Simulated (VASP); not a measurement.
# TiRh (Pm-3m) in VASP: notebook, part 5 of 7

VASP 6.6.1. The steps go on from the part before.

## (68) Equation of state, LDA, 14.66 Å³/atom

The input, INCAR:

```
PREC = Accurate ; ENCUT = 520
EDIFF = 1E-6 ; ISMEAR = -1
SIGMA = 0.15 ; LREAL = False
LASPH = True ; NELM = 100
ALGO = Normal ; ISIF = 2
LWAVE = False ; LCHARG = False
ADDGRID = False
```

The input, KPOINTS:

```
regular mesh
0
Gamma
  4 4 4
```

The input, POSCAR:

```
TiRh
1.0
    3.0837331616      0.0000000000      0.0000000000
    0.0000000000      3.0837331616      0.0000000000
    0.0000000000      0.0000000000      3.0837331616
Rh Ti
1 1
Direct
    0.0000000000      0.0000000000      0.0000000000
    0.5000000000      0.5000000000      0.5000000000
```

Started as:

```sh
> cat potpaw_LDA.64/Rh_pv/POTCAR potpaw_LDA.64/Ti_sv/POTCAR > POTCAR
> mpirun -np 1 vasp_std > vasp.out
```

Wall time 6.5 s (1 thread of Intel Xeon 6975P-C (Granite Rapids), shared host); peak memory 0.12 GiB.

These settings aren't checked as converged: the numbers below hold their error.

Results:

```yaml
Free_energy: -18.7180 eV
Pressure: -6.1 GPa
Band_gap_on_the_k_mesh: none (metal or under the smearing width)
```

Caveat: the k mesh is coarse (spacing up to 0.51 Å⁻¹), so the values aren't converged.

## (69) Equation of state, LDA, 15.57 Å³/atom

INCAR is that of step 68.

KPOINTS is that of step 68.

The input, POSCAR:

```
TiRh
1.0
    3.1460475902      0.0000000000      0.0000000000
    0.0000000000      3.1460475902      0.0000000000
    0.0000000000      0.0000000000      3.1460475902
Rh Ti
1 1
Direct
    0.0000000000      0.0000000000      0.0000000000
    0.5000000000      0.5000000000      0.5000000000
```

Potentials or basis: VASP PAW LDA potentials, release 64 (Rh_pv, Ti_sv).

Started as:

```sh
> cat potpaw_LDA.64/Rh_pv/POTCAR potpaw_LDA.64/Ti_sv/POTCAR > POTCAR
> mpirun -np 1 vasp_std > vasp.out
```

Wall time 6.4 s (1 thread of Intel Xeon 6975P-C (Granite Rapids), shared host); peak memory 0.12 GiB.

The run converged, but some of its settings lie outside the range that counts as converged, so its numbers aren't taken as properties of the crystal.

What came out:

```yaml
Free_energy: -18.5903 eV
Pressure: -16.2 GPa
Band_gap_on_the_k_mesh: none (metal or under the smearing width)
```

Caveat: the k mesh is coarse (spacing up to 0.50 Å⁻¹), so the values aren't converged.

## (70) Equation of state, LDA, 14.66 Å³/atom

INCAR: that of step 69 with these lines changed.

```diff
@@ -1,2 +1,2 @@
-PREC = Accurate ; ENCUT = 520
+PREC = Accurate ; ENCUT = 280
 EDIFF = 1E-6 ; ISMEAR = -1
```

The input, KPOINTS:

```
regular mesh
0
Gamma
  6 6 6
```

The input, POSCAR:

```
TiRh
1.0
    3.0837331616      0.0000000000      0.0000000000
    0.0000000000      3.0837331616      0.0000000000
    0.0000000000      0.0000000000      3.0837331616
Rh Ti
1 1
Direct
    0.0000000000      0.0000000000      0.0000000000
    0.5000000000      0.5000000000      0.5000000000
```

Started as:

```sh
> cat potpaw_LDA.64/Rh_pv/POTCAR potpaw_LDA.64/Ti_sv/POTCAR > POTCAR
> mpirun -np 1 vasp_std > vasp.out
```

Run time: 5.2 s. Hardware: 1 thread of Intel Xeon 6975P-C (Granite Rapids), shared host; peak memory 0.1 GiB.

These settings aren't checked as converged: the numbers below hold their error.

What came out:

```yaml
Free_energy: -18.7516 eV
Band_gap_on_the_k_mesh: none (metal or under the smearing width)
```

Caveat: the cutoff is under 1.25 times the usual one of these potentials, so pressure, stress and relaxed cells hold a basis-set (Pulay) error.

## (71) Equation of state, LDA, 15.57 Å³/atom

INCAR is that of step 70.

KPOINTS is that of step 70.

The input, POSCAR:

```
TiRh
1.0
    3.1460475902      0.0000000000      0.0000000000
    0.0000000000      3.1460475902      0.0000000000
    0.0000000000      0.0000000000      3.1460475902
Rh Ti
1 1
Direct
    0.0000000000      0.0000000000      0.0000000000
    0.5000000000      0.5000000000      0.5000000000
```

Started as:

```sh
> cat potpaw_LDA.64/Rh_pv/POTCAR potpaw_LDA.64/Ti_sv/POTCAR > POTCAR
> mpirun -np 1 vasp_std > vasp.out
```

Wall time 4.1 s (1 thread of Intel Xeon 6975P-C (Granite Rapids), shared host); peak memory 0.11 GiB.

These settings aren't checked as converged: the numbers below hold their error.

Results:

```
Free energy            : -18.6203 eV
Band gap on the k mesh : none (metal or under the smearing width)
```

Caveat: the cutoff is under 1.25 times the usual one of these potentials, so pressure, stress and relaxed cells hold a basis-set (Pulay) error.

## (72) Equation of state, LDA, 14.66 Å³/atom

INCAR: that of step 71 with these lines changed.

```diff
@@ -1,2 +1,2 @@
-PREC = Accurate ; ENCUT = 280
+PREC = Accurate ; ENCUT = 650
 EDIFF = 1E-6 ; ISMEAR = -1
```

The input, KPOINTS:

```
regular mesh
0
Gamma
  4 4 4
```

The input, POSCAR:

```
TiRh
1.0
    3.0837331616      0.0000000000      0.0000000000
    0.0000000000      3.0837331616      0.0000000000
    0.0000000000      0.0000000000      3.0837331616
Rh Ti
1 1
Direct
    0.0000000000      0.0000000000      0.0000000000
    0.5000000000      0.5000000000      0.5000000000
```

Potentials or basis: VASP PAW LDA potentials, release 64 (Rh_pv, Ti_sv).

Started as:

```sh
> cat potpaw_LDA.64/Rh_pv/POTCAR potpaw_LDA.64/Ti_sv/POTCAR > POTCAR
> mpirun -np 1 vasp_std > vasp.out
```

It took 8 s on 1 thread of Intel Xeon 6975P-C (Granite Rapids), shared host; peak memory 0.13 GiB.

The run converged, but some of its settings lie outside the range that counts as converged, so its numbers aren't taken as properties of the crystal.

Results:

| Quantity | Value |
| --- | --- |
| Free energy | -18.7177 eV |
| Pressure | -6.1 GPa |
| Band gap on the k mesh | none (metal or under the smearing width) |

Caveat: the k mesh is coarse (spacing up to 0.51 Å⁻¹), so the values aren't converged.

## (73) Equation of state, LDA, 15.57 Å³/atom

INCAR is that of step 72.

KPOINTS is that of step 72.

The input, POSCAR:

```
TiRh
1.0
    3.1460475902      0.0000000000      0.0000000000
    0.0000000000      3.1460475902      0.0000000000
    0.0000000000      0.0000000000      3.1460475902
Rh Ti
1 1
Direct
    0.0000000000      0.0000000000      0.0000000000
    0.5000000000      0.5000000000      0.5000000000
```

Started as:

```sh
> cat potpaw_LDA.64/Rh_pv/POTCAR potpaw_LDA.64/Ti_sv/POTCAR > POTCAR
> mpirun -np 1 vasp_std > vasp.out
```

It took 7.4 s on 1 thread of Intel Xeon 6975P-C (Granite Rapids), shared host; peak memory 0.13 GiB.

These settings aren't checked as converged: the numbers below hold their error.

Results:

| Property | Result |
| --- | --- |
| Free energy | -18.5898 eV |
| Pressure | -16.2 GPa |
| Band gap on the k mesh | none (metal or under the smearing width) |

Caveat: the k mesh is coarse (spacing up to 0.50 Å⁻¹), so the values aren't converged.

## (74) Equation of state, LDA, 14.66 Å³/atom

INCAR: that of step 73 with these lines changed.

```diff
@@ -1,2 +1,2 @@
-PREC = Accurate ; ENCUT = 650
+PREC = Accurate ; ENCUT = 340
 EDIFF = 1E-6 ; ISMEAR = -1
```

The input, KPOINTS:

```
regular mesh
0
Gamma
  6 6 6
```

The input, POSCAR:

```
TiRh
1.0
    3.0837331616      0.0000000000      0.0000000000
    0.0000000000      3.0837331616      0.0000000000
    0.0000000000      0.0000000000      3.0837331616
Rh Ti
1 1
Direct
    0.0000000000      0.0000000000      0.0000000000
    0.5000000000      0.5000000000      0.5000000000
```

Started as:

```sh
> cat potpaw_LDA.64/Rh_pv/POTCAR potpaw_LDA.64/Ti_sv/POTCAR > POTCAR
> mpirun -np 1 vasp_std > vasp.out
```

Run time: 4.8 s. Hardware: 1 thread of Intel Xeon 6975P-C (Granite Rapids), shared host; peak memory 0.1 GiB.

These settings aren't checked as converged: the numbers below hold their error.

What came out:

```
Free energy            : -18.7461 eV
Pressure               : -8.1 GPa
Band gap on the k mesh : none (metal or under the smearing width)
```

Caveat: the cutoff is under 1.25 times the usual one of these potentials, so pressure, stress and relaxed cells hold a basis-set (Pulay) error.

## (75) Equation of state, LDA, 15.57 Å³/atom

INCAR is that of step 74.

KPOINTS is that of step 74.

The input, POSCAR:

```
TiRh
1.0
    3.1460475902      0.0000000000      0.0000000000
    0.0000000000      3.1460475902      0.0000000000
    0.0000000000      0.0000000000      3.1460475902
Rh Ti
1 1
Direct
    0.0000000000      0.0000000000      0.0000000000
    0.5000000000      0.5000000000      0.5000000000
```

Potentials or basis: VASP PAW LDA potentials, release 64 (Rh_pv, Ti_sv).

Started as:

```sh
> cat potpaw_LDA.64/Rh_pv/POTCAR potpaw_LDA.64/Ti_sv/POTCAR > POTCAR
> mpirun -np 1 vasp_std > vasp.out
```

Run time: 5.3 s. Hardware: 1 thread of Intel Xeon 6975P-C (Granite Rapids), shared host; peak memory 0.11 GiB.

The run converged, but some of its settings lie outside the range that counts as converged, so its numbers aren't taken as properties of the crystal.

Results:

```yaml
Free_energy: -18.6147 eV
Pressure: -17.7 GPa
Band_gap_on_the_k_mesh: none (metal or under the smearing width)
```

Caveat: the cutoff is under 1.25 times the usual one of these potentials, so pressure, stress and relaxed cells hold a basis-set (Pulay) error.

## (76) Equation of state, LDA, 14.66 Å³/atom

INCAR: that of step 75 with these lines changed.

```diff
@@ -1,2 +1,2 @@
-PREC = Accurate ; ENCUT = 340
+PREC = Accurate ; ENCUT = 900
 EDIFF = 1E-6 ; ISMEAR = -1
```

The input, KPOINTS:

```
regular mesh
0
Gamma
  4 4 4
```

The input, POSCAR:

```
TiRh
1.0
    3.0837331616      0.0000000000      0.0000000000
    0.0000000000      3.0837331616      0.0000000000
    0.0000000000      0.0000000000      3.0837331616
Rh Ti
1 1
Direct
    0.0000000000      0.0000000000      0.0000000000
    0.5000000000      0.5000000000      0.5000000000
```

Started as:

```sh
> cat potpaw_LDA.64/Rh_pv/POTCAR potpaw_LDA.64/Ti_sv/POTCAR > POTCAR
> mpirun -np 1 vasp_std > vasp.out
```

Wall time 11 s (1 thread of Intel Xeon 6975P-C (Granite Rapids), shared host); peak memory 0.15 GiB.

The run converged, but some of its settings lie outside the range that counts as converged, so its numbers aren't taken as properties of the crystal.

What came out:

```
Free energy            : -18.7182 eV
Pressure               : -6.1 GPa
Band gap on the k mesh : none (metal or under the smearing width)
```

Caveat: the k mesh is coarse (spacing up to 0.51 Å⁻¹), so the values aren't converged.

## (77) Equation of state, LDA, 15.57 Å³/atom

INCAR is that of step 76.

KPOINTS is that of step 76.

The input, POSCAR:

```
TiRh
1.0
    3.1460475902      0.0000000000      0.0000000000
    0.0000000000      3.1460475902      0.0000000000
    0.0000000000      0.0000000000      3.1460475902
Rh Ti
1 1
Direct
    0.0000000000      0.0000000000      0.0000000000
    0.5000000000      0.5000000000      0.5000000000
```

Started as:

```sh
> cat potpaw_LDA.64/Rh_pv/POTCAR potpaw_LDA.64/Ti_sv/POTCAR > POTCAR
> mpirun -np 1 vasp_std > vasp.out
```

Run time: 8.8 s. Hardware: 1 thread of Intel Xeon 6975P-C (Granite Rapids), shared host; peak memory 0.15 GiB.

These settings aren't checked as converged: the numbers below hold their error.

What came out:

```yaml
Free_energy: -18.5902 eV
Pressure: -16.1 GPa
Band_gap_on_the_k_mesh: none (metal or under the smearing width)
```

Caveat: the k mesh is coarse (spacing up to 0.50 Å⁻¹), so the values aren't converged.

## (78) Equation of state, LDA, 14.66 Å³/atom

INCAR: that of step 77 with these lines changed.

```diff
@@ -1,2 +1,2 @@
-PREC = Accurate ; ENCUT = 900
+PREC = Accurate ; ENCUT = 460
 EDIFF = 1E-6 ; ISMEAR = -1
```

The input, KPOINTS:

```
regular mesh
0
Gamma
  6 6 6
```

The input, POSCAR:

```
TiRh
1.0
    3.0837331616      0.0000000000      0.0000000000
    0.0000000000      3.0837331616      0.0000000000
    0.0000000000      0.0000000000      3.0837331616
Rh Ti
1 1
Direct
    0.0000000000      0.0000000000      0.0000000000
    0.5000000000      0.5000000000      0.5000000000
```

Potentials or basis: VASP PAW LDA potentials, release 64 (Rh_pv, Ti_sv).

Started as:

```sh
> cat potpaw_LDA.64/Rh_pv/POTCAR potpaw_LDA.64/Ti_sv/POTCAR > POTCAR
> mpirun -np 1 vasp_std > vasp.out
```

It took 7.4 s on 1 thread of Intel Xeon 6975P-C (Granite Rapids), shared host; peak memory 0.12 GiB.

The run converged, but some of its settings lie outside the range that counts as converged, so its numbers aren't taken as properties of the crystal.

What came out:

| Quantity | Value |
| --- | --- |
| Free energy | -18.7596 eV |
| Pressure | -6.9 GPa |
| Band gap on the k mesh | none (metal or under the smearing width) |

## (79) Equation of state, LDA, 15.57 Å³/atom

INCAR is that of step 78.

KPOINTS is that of step 78.

The input, POSCAR:

```
TiRh
1.0
    3.1460475902      0.0000000000      0.0000000000
    0.0000000000      3.1460475902      0.0000000000
    0.0000000000      0.0000000000      3.1460475902
Rh Ti
1 1
Direct
    0.0000000000      0.0000000000      0.0000000000
    0.5000000000      0.5000000000      0.5000000000
```

Started as:

```sh
> cat potpaw_LDA.64/Rh_pv/POTCAR potpaw_LDA.64/Ti_sv/POTCAR > POTCAR
> mpirun -np 1 vasp_std > vasp.out
```

It took 7.4 s on 1 thread of Intel Xeon 6975P-C (Granite Rapids), shared host; peak memory 0.12 GiB.

The run converged, but some of its settings lie outside the range that counts as converged, so its numbers aren't taken as properties of the crystal.

What came out:

```
Free energy            : -18.6250 eV
Pressure               : -16.7 GPa
Band gap on the k mesh : none (metal or under the smearing width)
```

## (80) Equation of state, LDA, 14.66 Å³/atom

INCAR: that of step 79 with these lines changed.

```diff
@@ -1,2 +1,2 @@
-PREC = Accurate ; ENCUT = 460
+PREC = Accurate ; ENCUT = 520
 EDIFF = 1E-6 ; ISMEAR = -1
```

KPOINTS is that of step 79.

The input, POSCAR:

```
TiRh
1.0
    3.0837331616      0.0000000000      0.0000000000
    0.0000000000      3.0837331616      0.0000000000
    0.0000000000      0.0000000000      3.0837331616
Rh Ti
1 1
Direct
    0.0000000000      0.0000000000      0.0000000000
    0.5000000000      0.5000000000      0.5000000000
```

Started as:

```sh
> cat potpaw_LDA.64/Rh_pv/POTCAR potpaw_LDA.64/Ti_sv/POTCAR > POTCAR
> mpirun -np 1 vasp_std > vasp.out
```

It took 7.1 s on 1 thread of Intel Xeon 6975P-C (Granite Rapids), shared host; peak memory 0.12 GiB.

These settings aren't checked as converged: the numbers below hold their error.

What came out:

```yaml
Free_energy: -18.7607 eV
Pressure: -6.8 GPa
Band_gap_on_the_k_mesh: none (metal or under the smearing width)
```

## (81) Equation of state, LDA, 15.57 Å³/atom

INCAR is that of step 80.

KPOINTS is that of step 80.

The input, POSCAR:

```
TiRh
1.0
    3.1460475902      0.0000000000      0.0000000000
    0.0000000000      3.1460475902      0.0000000000
    0.0000000000      0.0000000000      3.1460475902
Rh Ti
1 1
Direct
    0.0000000000      0.0000000000      0.0000000000
    0.5000000000      0.5000000000      0.5000000000
```

Potentials or basis: VASP PAW LDA potentials, release 64 (Rh_pv, Ti_sv).

Started as:

```sh
> cat potpaw_LDA.64/Rh_pv/POTCAR potpaw_LDA.64/Ti_sv/POTCAR > POTCAR
> mpirun -np 1 vasp_std > vasp.out
```

Run time: 8.4 s. Hardware: 1 thread of Intel Xeon 6975P-C (Granite Rapids), shared host; peak memory 0.13 GiB.

The run converged, but some of its settings lie outside the range that counts as converged, so its numbers aren't taken as properties of the crystal.

Results:

```
Free energy            : -18.6260 eV
Pressure               : -16.6 GPa
Band gap on the k mesh : none (metal or under the smearing width)
```

## (82) Equation of state, LDA, 14.66 Å³/atom

INCAR: that of step 81 with these lines changed.

```diff
@@ -1,2 +1,2 @@
-PREC = Accurate ; ENCUT = 520
+PREC = Accurate ; ENCUT = 220
 EDIFF = 1E-6 ; ISMEAR = -1
```

The input, KPOINTS:

```
regular mesh
0
Gamma
  11 11 11
```

The input, POSCAR:

```
TiRh
1.0
    3.0837331616      0.0000000000      0.0000000000
    0.0000000000      3.0837331616      0.0000000000
    0.0000000000      0.0000000000      3.0837331616
Rh Ti
1 1
Direct
    0.0000000000      0.0000000000      0.0000000000
    0.5000000000      0.5000000000      0.5000000000
```

Started as:

```sh
> cat potpaw_LDA.64/Rh_pv/POTCAR potpaw_LDA.64/Ti_sv/POTCAR > POTCAR
> mpirun -np 1 vasp_std > vasp.out
```

It took 7.1 s on 1 thread of Intel Xeon 6975P-C (Granite Rapids), shared host; peak memory 0.1 GiB.

The run converged, but a check on its numbers failed (symmetry, net force, bounds or a known fault of this set-up), so they aren't taken as properties of the crystal.

Caveat: the cutoff lies under the usual one of these potentials, so the numbers hold a large basis-set error; the cell as given lies far from equilibrium.

## (83) Equation of state, LDA, 15.57 Å³/atom

INCAR is that of step 82.

KPOINTS is that of step 82.

The input, POSCAR:

```
TiRh
1.0
    3.1460475902      0.0000000000      0.0000000000
    0.0000000000      3.1460475902      0.0000000000
    0.0000000000      0.0000000000      3.1460475902
Rh Ti
1 1
Direct
    0.0000000000      0.0000000000      0.0000000000
    0.5000000000      0.5000000000      0.5000000000
```

Started as:

```sh
> cat potpaw_LDA.64/Rh_pv/POTCAR potpaw_LDA.64/Ti_sv/POTCAR > POTCAR
> mpirun -np 1 vasp_std > vasp.out
```

Run time: 6.2 s. Hardware: 1 thread of Intel Xeon 6975P-C (Granite Rapids), shared host; peak memory 0.1 GiB.

The run converged, but a check on its numbers failed (symmetry, net force, bounds or a known fault of this set-up), so they aren't taken as properties of the crystal.

Caveat: the cutoff lies under the usual one of these potentials, so the numbers hold a large basis-set error; the cell as given lies far from equilibrium.

## (84) Equation of state, LDA, 14.66 Å³/atom

INCAR: that of step 83 with these lines changed.

```diff
@@ -1,2 +1,2 @@
-PREC = Accurate ; ENCUT = 220
+PREC = Accurate ; ENCUT = 280
 EDIFF = 1E-6 ; ISMEAR = -1
```

KPOINTS is that of step 83.

The input, POSCAR:

```
TiRh
1.0
    3.0837331616      0.0000000000      0.0000000000
    0.0000000000      3.0837331616      0.0000000000
    0.0000000000      0.0000000000      3.0837331616
Rh Ti
1 1
Direct
    0.0000000000      0.0000000000      0.0000000000
    0.5000000000      0.5000000000      0.5000000000
```

Potentials or basis: VASP PAW LDA potentials, release 64 (Rh_pv, Ti_sv).

Started as:

```sh
> cat potpaw_LDA.64/Rh_pv/POTCAR potpaw_LDA.64/Ti_sv/POTCAR > POTCAR
> mpirun -np 1 vasp_std > vasp.out
```

It took 11 s on 1 thread of Intel Xeon 6975P-C (Granite Rapids), shared host; peak memory 0.11 GiB.

These settings aren't checked as converged: the numbers below hold their error.

What came out:

| Quantity | Value |
| --- | --- |
| Free energy | -18.7626 eV |
| Band gap on the k mesh | none (metal or under the smearing width) |

Caveat: the cutoff is under 1.25 times the usual one of these potentials, so pressure, stress and relaxed cells hold a basis-set (Pulay) error.

## (85) Equation of state, LDA, 15.57 Å³/atom

INCAR is that of step 84.

KPOINTS is that of step 84.

The input, POSCAR:

```
TiRh
1.0
    3.1460475902      0.0000000000      0.0000000000
    0.0000000000      3.1460475902      0.0000000000
    0.0000000000      0.0000000000      3.1460475902
Rh Ti
1 1
Direct
    0.0000000000      0.0000000000      0.0000000000
    0.5000000000      0.5000000000      0.5000000000
```

Started as:

```sh
> cat potpaw_LDA.64/Rh_pv/POTCAR potpaw_LDA.64/Ti_sv/POTCAR > POTCAR
> mpirun -np 1 vasp_std > vasp.out
```

It took 12 s on 1 thread of Intel Xeon 6975P-C (Granite Rapids), shared host; peak memory 0.11 GiB.

These settings aren't checked as converged: the numbers below hold their error.

Results:

```yaml
Free_energy: -18.6292 eV
Band_gap_on_the_k_mesh: none (metal or under the smearing width)
```

Caveat: the cutoff is under 1.25 times the usual one of these potentials, so pressure, stress and relaxed cells hold a basis-set (Pulay) error.

## (86) Equation of state, LDA, 14.66 Å³/atom

INCAR: that of step 85 with these lines changed.

```diff
@@ -1,2 +1,2 @@
-PREC = Accurate ; ENCUT = 280
+PREC = Accurate ; ENCUT = 340
 EDIFF = 1E-6 ; ISMEAR = -1
```

KPOINTS is that of step 85.

The input, POSCAR:

```
TiRh
1.0
    3.0837331616      0.0000000000      0.0000000000
    0.0000000000      3.0837331616      0.0000000000
    0.0000000000      0.0000000000      3.0837331616
Rh Ti
1 1
Direct
    0.0000000000      0.0000000000      0.0000000000
    0.5000000000      0.5000000000      0.5000000000
```

Started as:

```sh
> cat potpaw_LDA.64/Rh_pv/POTCAR potpaw_LDA.64/Ti_sv/POTCAR > POTCAR
> mpirun -np 1 vasp_std > vasp.out
```

Wall time 11 s (1 thread of Intel Xeon 6975P-C (Granite Rapids), shared host); peak memory 0.11 GiB.

The run converged, but some of its settings lie outside the range that counts as converged, so its numbers aren't taken as properties of the crystal.

Results:

```yaml
Free_energy: -18.7571 eV
Pressure: -8.2 GPa
Band_gap_on_the_k_mesh: none (metal or under the smearing width)
```

Caveat: the cutoff is under 1.25 times the usual one of these potentials, so pressure, stress and relaxed cells hold a basis-set (Pulay) error.

## (87) Equation of state, LDA, 15.57 Å³/atom

INCAR is that of step 86.

KPOINTS is that of step 86.

The input, POSCAR:

```
TiRh
1.0
    3.1460475902      0.0000000000      0.0000000000
    0.0000000000      3.1460475902      0.0000000000
    0.0000000000      0.0000000000      3.1460475902
Rh Ti
1 1
Direct
    0.0000000000      0.0000000000      0.0000000000
    0.5000000000      0.5000000000      0.5000000000
```

Potentials or basis: VASP PAW LDA potentials, release 64 (Rh_pv, Ti_sv).

Started as:

```sh
> cat potpaw_LDA.64/Rh_pv/POTCAR potpaw_LDA.64/Ti_sv/POTCAR > POTCAR
> mpirun -np 1 vasp_std > vasp.out
```

It took 14 s on 1 thread of Intel Xeon 6975P-C (Granite Rapids), shared host; peak memory 0.11 GiB.

The run converged, but some of its settings lie outside the range that counts as converged, so its numbers aren't taken as properties of the crystal.

Results:

```yaml
Free_energy: -18.6236 eV
Pressure: -17.9 GPa
Band_gap_on_the_k_mesh: none (metal or under the smearing width)
```

Caveat: the cutoff is under 1.25 times the usual one of these potentials, so pressure, stress and relaxed cells hold a basis-set (Pulay) error.

(Part 5 of 7 ends here.)
